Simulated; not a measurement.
## V4GeS8, one structure, two calculations

Cell: a Materials Project structure (computed, not necessarily an observed phase), taken as it stands.

Space group Imm2 (No. 44); a = 6.8121, b = 6.9455, c = 9.6344 Å.

```
site  Wyckoff  site symmetry       x       y       z
  V1       4d            m..  0.5000  0.2911  0.1035
  V3       4c            .m.  0.3056  0.5000  0.8950
  Ge       2a            mm2  0.0000  0.0000  0.9943
  S6       4c            .m.  0.2464  0.5000  0.1287
  S8       4c            .m.  0.7285  0.0000  0.1344
 S10       4d            m..  0.5000  0.2389  0.8690
 S12       4d            m..  0.5000  0.2249  0.3631
```

One atom of each set is listed; the run and its k-mesh use a cell of 13 atoms with edges of 6.85, 6.85, 6.85 Å.

First run. Computed with an electronic-structure code: DFT, PBE, plane waves and PAW, scalar-relativistic, 420 eV cutoff, Γ-centred 7×7×7 k-points, Fermi–Dirac smearing 0.05 eV.

```csv
site,V_zz (10²¹ V/m²),η
V1,-1.67,0.49
V3,3.37,0.57
Ge,-0.80,0.58
S6,-1.72,0.16
S8,13.21,0.00
S10,-1.65,0.86
S12,13.79,0.00
```

Second run. The same atoms and settings, except that the functional is r2SCAN and the cutoff is 500 eV.

(1) What does the second run give?

Results:

(1) 

```
site   V_zz     η  change of V_zz
  V1  -2.06  0.17           -0.39
  V3   3.74  0.66           +0.37
  Ge  -0.91  0.62           -0.11
  S6  -1.84  0.03           -0.12
  S8  13.74  0.01           +0.53
 S10  -2.03  0.79           -0.38
 S12  14.44  0.01           +0.65
```

The largest change of V_zz is on S12, from 13.79 to 14.44. In per cent, |V_zz| changes by +11 on V, +4 to +5 on S (all sites that start above 2). On V1 V_xx and V_yy change places (or their axes turn by over 50°), so the two values of η hide a larger change.

The run isn't spin-polarised; if V carries unpaired electrons in the real compound, its values differ. The run finds no gap above 0.1 eV (a metal, or nearly one), so the gradients can move by 10 % or more with the k-mesh. Semilocal functionals make gaps too small and can close them, so the real compound need not be a metal.
For the first run: The largest force is 0.3 eV/Å, so the atoms aren't at the calculated equilibrium and relaxing them would move these values.
For the second run: The largest force is 0.4 eV/Å, so the atoms aren't at the calculated equilibrium and relaxing them would move these values.

Of two timed runs behind this (inputs of 13 atoms), the shorter needed 2.3 min of wall time and the longer 4.7 min, on one thread of Intel Xeon Platinum 8259CL (Skylake/Cascade Lake). Launch command: `dft run input.yaml --threads 1 --pin off --max-ram 2560MiB --backend cpu --events-out ev --progress --plain --runs-dir out`. The hosts were shared with other jobs. The program was a development build.
